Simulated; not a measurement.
# ScAl: do energies and stresses tell the same story?

Level of theory: DFT r2SCAN, scalar-relativistic, plane waves, PAW.

Plane waves to 500 eV, a k mesh through Γ of 12×12×12 on the computed 2-atom cell and Gaussian smearing (0.10 eV); no spin polarisation.

Relaxed cell: Pm-3m, a = 3.369 Å, b = 3.369 Å, c = 3.369 Å, α = 90.00°, β = 90.00°, γ = 90.00°, 2 atoms in the primitive cell. Whether it is the stable form of this composition wasn't checked.

Energies at zero smearing and pressures from the stress tensor, at volumes with shape and atoms relaxed:
```csv
V (Å³/atom),E − E(first) (meV/atom),P (GPa)
16.826,0.00,13.53
17.400,-40.79,9.38
17.974,-67.73,5.80
18.547,-82.79,2.72
19.121,-87.56,0.04
19.695,-83.40,-2.24
20.268,-71.77,-4.17
21.033,-46.32,-6.40
```

Check P = −dE/dV between neighbouring volumes, and get the bulk modulus from the pressures alone.

With 1 eV/Å³ = 160.2 GPa:
```
middle V (Å³/atom)  −ΔE/ΔV (GPa) mean P (GPa)
            17.113        11.393        11.455
            17.687         7.523         7.586
            18.261         4.207         4.257
            18.834         1.334         1.379
            19.408        -1.161        -1.100
            19.981        -3.248        -3.206
            20.651        -5.332        -5.285
```

The two differ by 0.06 GPa at most. The mean of two end pressures misses the average over a step by about ΔV² P″/12, up to 0.05 GPa here; with that taken off 0.04 GPa remains. The stress is the derivative of the free energy, not of the energy at zero smearing, and with free energies 0.01 GPa remains. Around V = 19.121 Å³/atom, the two neighbours give B = −V ΔP/ΔV = 19.121 × 4.96 / 1.147 = 82.6 GPa, against B0 = 81.7 GPa from the Birch–Murnaghan fit of the energies.

Wall time of the runs with 2 atoms in the input, where recorded: r2SCAN single point (4 runs), 5.3 to 23 s each; r2SCAN cell relaxation, 18 s. They ran on one thread of Arm Neoverse V1. Launch command: `dft run input.yaml --threads 1 --pin off --max-ram 2560MiB --backend cpu --events-out ev --progress --plain --runs-dir out`. Each time covers all that its run computed. The hosts were shared, so the times are rough. The program was a development build.
